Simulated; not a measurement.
**SO₂: gradients before and after relaxing the atoms**

Start: a computed structure from the Materials Project (it need not be an observed phase), taken as it stands.

Space group Aea2 (No. 41); a = 5.9035, b = 5.7980, c = 6.1014 Å.

```
site  Wyckoff  site symmetry       x       y       z
   S       4a            ..2  0.5000  0.0000  0.4961
   O       8b              1  0.3580  0.1536  0.6199
```

One atom of each set is listed; the run and its k-mesh use a cell of 6 atoms with edges of 5.90, 4.21, 4.21 Å.

The numbers come from a DFT calculation (PBE, plane waves and PAW, scalar-relativistic, 420 eV cutoff, Γ-centred 6×8×8 k-points, Fermi–Dirac smearing 0.01 eV).

The largest force at the start is 1.1 eV/Å. Relaxing the ions at fixed cell moves them by 0.022 Å at most (atom 5, O) and 0.018 Å rms. End positions:

S (0.5000, 0.0000, 0.4948)
O (0.3582, 0.1573, 0.6206)

```
site  moved (Å)         first shell before          first shell after  V_zz before (10²¹ V/m²)  η before
   S      0.008  2 O at 1.44 Å, angle 117°  2 O at 1.46 Å, angle 116°                   -16.17      0.69
   O      0.022              1 S at 1.44 Å              1 S at 1.46 Å                   -10.37      0.12
```

(1) What are V_zz and η after the relaxation?

Answers

(1) 

| site | V_zz after | η after | change of V_zz |
| --- | --- | --- | --- |
| S | -15.85 | 0.62 | +0.32 |
| O | -10.76 | 0.04 | -0.39 |

The largest change of V_zz is on O, from -10.37 to -10.76. The whole tensor moves most on S, by 0.85 along its most changed direction. In per cent, |V_zz| changes by -2 on S, +4 on O (all sites that start above 0.5).

Run times: of two timed runs behind this (inputs of 6 atoms), the shorter took 29 s of wall time and the longer 70 s, on one thread of Arm Neoverse V1. Launch command: `dft run input.yaml --threads 1 --pin off --max-ram 3072MiB --backend cpu --events-out ev --progress --plain --runs-dir out`. The hosts were shared with other jobs. The program was a development build.
